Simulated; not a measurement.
# MgTe (Fm-3m): a series of runs

Runs on MgTe. Level: PBE. Tasks: single point.

All numbers are computed with an electronic-structure code; they aren't measurements. Logs are shortened: lines on timing, memory, paths and dates and some standing lists are left out, and cuts for length are marked.

### Step 1. The structure

The structure is cubic, space group Fm-3m (No. 225). The conventional cell has a = 5.945 Å, b = 5.945 Å, c = 5.945 Å, α = 90.00°, β = 90.00°, γ = 90.00°. Around Te (site symmetry m-3m) lie 6 Mg at 2.97 Å. Mg (site symmetry m-3m) has 6 Te at 2.97 Å as nearest neighbours.

The cell comes from a database or a generator and needn't be the stable form of this composition.

### Step 2. Single point, PBE

Contents of input.yaml:

```yaml
crystal:
  lattice:
    - [0.0, 2.97239522, 2.97239522]
    - [2.97239522, 0.0, 2.97239522]
    - [2.97239522, 2.97239522, 0.0]
  atoms:
    - { symbol: Te, position: [0.5, 0.5, 0.5] }
    - { symbol: Mg, position: [0.0, 0.0, 0.0] }
hamiltonian:
  xc: pbe
  pseudopotentials: { kind: paw }
kpoints:
  mp_grid: { grid: [8, 8, 8] }
scf:
  occupations: { method: gaussian, width: 0.014 }
output:
  forces: true
  stress: true
  eigenvalues: true
  write_density: true
  write_potential: true
  elf: true
  volumetric_format: npy
```

Potentials or basis: built-in PAW.

Run with:

```
> dft run input.yaml --threads 2 --pin off --max-ram 5632MiB --backend cpu --events-out ev --progress --plain --runs-dir out
```

The program printed:

```text
Warning: RAYON_NUM_THREADS=2 ignored (pool sized by the plan → 2); use --threads N
Engine: dft, aarch64-unknown-linux-gnu
Pseudopotentials: kind: paw
Pseudopotential: Te, paw, valence charge 16, recommended cutoff 420 eV (normal), Te.paw
Pseudopotential: Mg, paw, valence charge 10, recommended cutoff 420 eV (normal), Mg.paw
Functional definition: PBE
  parameter kappa = 0.804
  parameter beta = 0.06672455060314922
  exchange = pbe_x(kappa = kappa, mu = beta*pi^2/3)
  correlation = pbe_c(beta = beta)
Crystal: 2 atoms, lattice volume = 52.523 Å³
Basis set: ecut = 420 eV, 965 PW (Γ), exchange–correlation on 60×60×60 points (8 copies of the dense FFT grid, shifted against one another)
Bands: 17, of which v1, the nominal top of the filled ones, is band 13 counted from 1 (12 counted from 0)
Symmetry: 48 space group operations
Space group: Fm-3m (ITA 225), of the structure as read, at distance tolerance 3.7e-5 Å
k-points: 29 of 512
Non-local potential: Te, projectors of the file, l = 0: 2, l = 1: 2, l = 2: 2, l = 3: 2
Non-local potential: Mg, projectors of the file, l = 0: 3, l = 1: 2, l = 2: 1
PAW form: soft (Blöchl's): semilocal exchange-correlation on the pseudo side does not see the compensation charge
PAW one-centre angular grid: Te, 590 points (default); XC on 64 Gauss nodes
PAW one-centre angular grid: Mg, 110 points (default); XC on 64 Gauss nodes
Initial density: superposition of atomic densities (neutral atoms: chi_scale 0, normalization atom), corrected by the library's trained network
Initial wavefunctions: pseudopotential atomic-orbital guess
Functional: x = pbe(κ = 0.804, μ = 0.2195149727645171), c = pbe(β = 0.06672455060314922)
SCF iter   1: F=—  HF=-8905.394351 eV  |F-HF|=—  |Δ(HF+E_count)|=         —  Δρ=1.49e-3  dr2=1.90e-3  ethr=1.77e-3  ⟨swp⟩=6.0  Hψ=2618  notcnv=0
preconditioner: auto → none  [insulator: Δε(μ)=0.426 eV  Ē_g=9.520 eV  σ=0.014 eV  W_gap=1.00  n_scr=14 (ndim 8)  ℏωp=14.5 eV  f_vac=0.000  D(μ)=0.00/eV (n_scr^D=0)  ε∞_Penn≈3.3]
SCF iter   2: F=—  HF=-8905.392714 eV  |F-HF|=—  |Δ(HF+E_count)|=   1.64e-3  Δρ=6.47e-4  dr2=3.17e-4  ethr=7.29e-6  ⟨swp⟩=2.8  Hψ=1264  notcnv=0
SCF iter   3: F=—  HF=-8905.392789 eV  |F-HF|=—  |Δ(HF+E_count)|=   7.56e-5  Δρ=2.68e-4  dr2=5.20e-5  ethr=1.22e-6  ⟨swp⟩=2.0  Hψ=868  notcnv=0
SCF iter   4: F=—  HF=-8905.392769 eV  |F-HF|=—  |Δ(HF+E_count)|=   2.05e-5  Δρ=1.00e-4  dr2=3.85e-6  ethr=2.00e-7  ⟨swp⟩=2.0  Hψ=754  notcnv=0
iter 5 did not close the SCF: its close was put off for the readings that it lacked (scf_convergence_deferred on its scf_iter line)
SCF iter   5: F=-8905.392773 eV  HF=-8905.392773 eV  |F-HF|=4.16e-8  |Δ(HF+E_count)|=   4.62e-6  Δρ=9.85e-6  dr2=3.09e-8  ethr=1.48e-8  ⟨swp⟩=2.0  Hψ=754  notcnv=0
SCF iter   6: F=-8905.392773 eV  HF=-8905.392773 eV  |F-HF|=2.40e-9  |Δ(HF+E_count)|=   5.34e-8  Δρ=2.39e-6  dr2=3.41e-9  ethr=1.19e-10  ⟨swp⟩=6.3  Hψ=3147  notcnv=0
SCF 1 converged in 6 iterations: F = -8905.392773 eV  dr2 = 3.41e-9
SCF converged after 6 iterations
Free energy (F): -8905.392773 eV
Harris-Foulkes:  -8905.392773 eV  (|F-HF|=2.40e-9)
Internal energy: -8905.392773 eV  (E = F + TS)
E sigma→0 (E₀):  -8905.392773 eV
Fermi energy:    7.920310 eV
--- Per-component energies (eV) ---
  E_band       = -600.438077
  E_kinetic    = 257.218842
  E_local      = -2788.021762  (includes V_loc(G=0)·N_el)
  E_nonlocal   = -214.416171
  E_hartree    = 1348.734729
  E_xc         = -153.789276
  E_vxc        = -142.305947  (∫ρ·V_xc dr)
  E_paw        = -4955.991121  (= ΣΔE_a)
  E_vpaw       = -410.385143  (= ΣTr[D̂ρ^β])
  E_aug_tail   = -0.000232  (compensation charges beyond the density's cutoff)
  E_ewald      = -2399.127781
  E_smearing   = -0.000000  (= −TS)
  E_closure    = 0.000000  (closes the sum)
  Σ components = -8905.392773   (vs F -8905.392773, Δ=0.00e0)
--- Forces (eV/Å), atoms counted from 1 ---
  atom   1  Te     0.00000000    -0.00000000    -0.00000000
  atom   2  Mg    -0.00000000     0.00000000     0.00000000
  max |Σ_I F_I| component: 2.57e-29 eV/Å
--- Stress (GPa, compression-positive) ---
        0.730721      -0.000000       0.000000
       -0.000000       0.730721       0.000000
        0.000000      -0.000000       0.730721
  P = ⅓ Tr σ = 0.7307 GPa (7.307 kbar)
--- Band table (eV; the first three rows and the last of 29) ---
  k-point 0: bands = ["-68.4091", "-35.1621", "-35.1621", "-35.1621", "-28.0267", "-28.0267", "-28.0157", "-28.0157", "-28.0157", "-3.7340", "7.6917", "7.6917", "7.6917", "9.8919", "13.7229", "13.7229", "13.7229"]
  k-point 1: bands = ["-68.4091", "-35.1622", "-35.1621", "-35.1621", "-28.0266", "-28.0266", "-28.0156", "-28.0155", "-28.0155", "-3.6046", "6.4801", "7.6010", "7.6010", "10.7769", "13.5461", "13.8816", "13.8816"]
  k-point 2: bands = ["-68.4091", "-35.1626", "-35.1622", "-35.1622", "-28.0265", "-28.0265", "-28.0153", "-28.0149", "-28.0149", "-3.2523", "4.7424", "7.4077", "7.4077", "11.1448", "13.0883", "13.0883", "14.1934"]
  k-point 28: bands = ["-68.4091", "-35.1627", "-35.1627", "-35.1626", "-28.0272", "-28.0258", "-28.0147", "-28.0147", "-28.0128", "-2.2203", "4.4700", "4.4700", "4.9564", "10.9593", "12.9926", "14.1205", "14.1205"]
```

Wall time 1.1 s (2 threads of Arm Neoverse V2, shared host); peak memory 0.31 GiB.

What came out:

- Free energy: -8905.3928 eV
- Pressure: 0.7 GPa
- Band gap on the k mesh: 0.46 eV, indirect (least direct gap 2.20 eV)

Levels at points of the mesh, in eV from the valence-band top:
| k point | band 9 | band 10 | band 11 | band 12 | band 13 | band 14 | band 15 | band 16 | band 17 |
| --- | --- | --- | --- | --- | --- | --- | --- | --- | --- |
| (0.00, 0.00, 0.00) | -35.71 | -11.43 | 0.00 | 0.00 | 0.00 | 2.20 | 6.03 | 6.03 | 6.03 |
| (0.00, 0.00, -0.50) | -35.71 | -10.29 | -4.84 | -0.51 | -0.51 | 3.19 | 4.47 | 4.47 | 6.09 |
| (0.00, -0.50, -0.50) | -35.70 | -9.95 | -4.08 | -1.81 | -1.81 | 0.46 | 3.11 | 10.05 | 10.05 |

Caveat: spin-orbit coupling is left out, which moves the levels of the heavy elements.

### Step 3. Single point, PBE

input.yaml: that of step 2 with these lines changed.

```diff
@@ -14,3 +14,3 @@
 scf:
-  occupations: { method: gaussian, width: 0.014 }
+  occupations: { method: gaussian, width: 0.015 }
 output:
@@ -19,5 +19 @@
   eigenvalues: true
-  write_density: true
-  write_potential: true
-  elf: true
-  volumetric_format: npy
```

Potentials or basis: built-in PAW.

Run with:

```
> dft run input.yaml --threads 2 --pin off --max-ram 5632MiB --backend cpu --events-out ev --progress --plain --runs-dir out
```

Run time: 0.88 s. Hardware: 2 threads of Arm Neoverse V2, shared host; peak memory 0.29 GiB.

The run converged. Its results:

```yaml
Free_energy: -8905.3928 eV
Pressure: 0.7 GPa
Band_gap_on_the_k_mesh: 0.46 eV, indirect (least direct gap 2.20 eV)
```

Levels at points of the mesh, in eV from the valence-band top:
```
             k point  band 10  band 11  band 12  band 13  band 14  band 15  band 16  band 17
  (0.00, 0.00, 0.00)   -11.43     0.00     0.00     0.00     2.20     6.03     6.03     6.03
 (0.00, 0.00, -0.50)   -10.29    -4.84    -0.51    -0.51     3.19     4.47     4.47     6.09
(0.00, -0.50, -0.50)    -9.95    -4.08    -1.81    -1.81     0.46     3.11    10.05    10.05
```

Caveat: spin-orbit coupling is left out, which moves the levels of the heavy elements. A k mesh can miss the band edges.

### Step 4. Single point, PBE

input.yaml: that of step 3 with these lines changed.

```diff
@@ -14,3 +14,3 @@
 scf:
-  occupations: { method: gaussian, width: 0.015 }
+  occupations: { method: gaussian, width: 0.016 }
 output:
@@ -19 +19,5 @@
   eigenvalues: true
+  write_density: true
+  write_potential: true
+  elf: true
+  volumetric_format: npy
```

Run with:

```
> dft run input.yaml --threads 2 --pin off --max-ram 5632MiB --backend cpu --events-out ev --progress --plain --runs-dir out
```

Wall time 1 s (2 threads of Arm Neoverse V2, shared host); peak memory 0.3 GiB.

Results (log left out):

```
Free energy            : -8905.3928 eV
Pressure               : 0.7 GPa
Band gap on the k mesh : 0.46 eV, indirect (least direct gap 2.20 eV)
```

Levels at points of the mesh, in eV from the valence-band top:
```
             k point  band 10  band 11  band 12  band 13  band 14  band 15  band 16  band 17
  (0.00, 0.00, 0.00)   -11.43     0.00     0.00     0.00     2.20     6.03     6.03     6.03
 (0.00, 0.00, -0.50)   -10.29    -4.84    -0.51    -0.51     3.19     4.47     4.47     6.09
(0.00, -0.50, -0.50)    -9.95    -4.08    -1.81    -1.81     0.46     3.11    10.05    10.05
```

Caveat: spin-orbit coupling is left out, which moves the levels of the heavy elements.

### Step 5. Overview

```tsv
smearing	gap on the mesh (eV)	pressure (GPa)
gaussian 0.014 eV	0.46	0.7
gaussian 0.015 eV	0.46	0.7
gaussian 0.016 eV	0.46	0.7
```

Alike in all rows: task single point; level PBE; potentials or basis built-in PAW; no spin polarisation; cell as given; k mesh 8 × 8 × 8; cutoff (eV) 420.

On the cell as given the gap runs from 0.46 eV (PBE) to 0.46 eV (PBE).

Caveats: spin-orbit coupling is left out, which moves the levels of the heavy elements.

Absolute energies hang on the potentials; compare differences alone.
